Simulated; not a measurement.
Runs of the program on Bi2SO2. It takes space group Pnnm (No. 58, orthorhombic). The conventional cell has a = 3.877 Å, b = 11.964 Å, c = 3.843 Å, α = 90.00°, β = 90.00°, γ = 90.00°. Around Bi (site symmetry m) lie 4 O at 2.24 to 2.38 Å. S (site symmetry 2/m) is surrounded by 8 Bi at 3.05 to 3.42 Å and 2 O at 3.45 Å. Around O (site symmetry m) lie 4 Bi at 2.24 to 2.38 Å. The cell comes from a database or a generator and needn't be the stable form of this composition.

```tsv
task	level	cell	k mesh	cutoff (eV)	smearing	level	run kind	points for each segment of the path	gap on the mesh (eV)	pressure (GPa)	relaxed volume (Å³/atom)	largest force (eV/Å)
relaxation of cell and atoms	PBEsol	relaxed	7 × 3 × 7	420	fermi-dirac 0.05 eV	-	-	-	0.78	0.0	17.38	-
band structure	r2SCAN	as given	6 × 2 × 6	500	fixed	r2scan	scf	-	1.20	0.2	-	0.08
relaxation of cell and atoms	r2SCAN	relaxed	7 × 3 × 7	500	fermi-dirac 0.05 eV	-	-	-	1.24	0.0	18.06	-
band structure	LDA	as given	6 × 2 × 6	420	fixed	lda	scf	-	(b)	-4.0	-	0.10
band structure	PBE0	as given	6 × 2 × 6	420	fixed	pbe0	scf	-	2.17	-	-	(c)
band structure	r2SCAN	as given	7 × 3 × 7	500	fermi-dirac 0.05 eV	-	-	10	1.21	0.2	-	0.08
band structure	LDA	as given	7 × 3 × 7	420	fermi-dirac 0.05 eV	-	-	10	0.79	-4.0	-	0.10
relaxation of cell and atoms	LDA	relaxed	7 × 3 × 7	420	fermi-dirac 0.05 eV	-	-	-	0.79	0.0	(a)	-
```

Alike in all rows: potentials or basis built-in PAW; no spin polarisation.

Q: Fill in the values left out.

A: (a) 16.92; (b) 0.77; (c) 0.26.

Caveats: spin-orbit coupling is left out, which as a rule narrows the gap of such compounds by several tenths of an eV; the PAW data sets come from PBE, with cores solved anew for the run's functional, which leaves a small shift of forces and pressure; odd divisions of the mesh miss points on the zone boundary, where band edges often lie, so the gap on the mesh can be too wide (some runs); the plane-wave basis is chosen anew once the cell has moved, so the energies of steps on either side of that aren't comparable (some runs).

A k mesh can miss the band edges, and the runs leave out spin-orbit coupling on Bi.

Not every run made on this cell is shown here.

Wall time of the runs with 10 atoms in the input: LDA band structure (2 runs), 11 to 39 s each on 2 to 4 threads; r2SCAN band structure (2 runs), 21 to 40 s each on 2 to 4 threads; PBEsol cell relaxation, 83 s on 4 threads; r2SCAN cell relaxation, 91 s on 4 threads; LDA cell relaxation, 2 min on 4 threads; PBE0 band structure, 2.3 min on one NVIDIA H100 GPU, with 2 threads. They ran on 2 to 4 threads of various AMD EPYC and Arm Neoverse processors, plus one NVIDIA H100 GPU for one of the runs. This isn't a like-for-like benchmark. The hosts were shared with other jobs. The program was a development build.
